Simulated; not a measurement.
**BaTe: the effect of functional**

The system is BaTe.

```
CELL_PARAMETERS angstrom
0.00000 3.43258 3.43258
3.43258 0.00000 3.43258
3.43258 3.43258 0.00000
ATOMIC_POSITIONS crystal
Ba 0.00000 0.00000 0.00000
Te 0.50000 0.50000 0.50000
```

The cell isn't the ideal one: volume scaled by 1.02.

Alike in all runs:

- Program: an electronic-structure code
- Task: single point
- Potentials or basis: all-electron LAPW, scalar-relativistic
- Basis error allowed: 0.001 eV/atom
- k mesh: 7 × 7 × 7
- Occupations: fermi-dirac, width 0.05 eV
- Spin: no spin polarisation

```tsv
functional	cutoff	gap on the mesh (eV)	pressure (GPa)
LDA	133 eV (chosen from the basis error)	?	?
PBEsol	134 eV (chosen from the basis error)	1.44	1.2
r2SCAN	134 eV (chosen from the basis error)	1.88	3.2
```

**Question.** What does the run with functional LDA give?

**Answer.** gap on the mesh 1.41 eV; pressure 0.0 GPa.

Caveats: spin-orbit coupling is left out, which moves the levels of the heavy elements; an odd mesh through Γ misses points on the zone boundary, where band edges often lie.

Wall time of the runs with 2 atoms in the input: LDA single point, 3 s; r2SCAN single point, 4.5 s; PBEsol single point, 4.5 s. They ran on one thread of Intel Xeon 6975P-C (Granite Rapids). Each time covers all that its run computed. The hosts were shared, so the times are rough. The program was a development build.
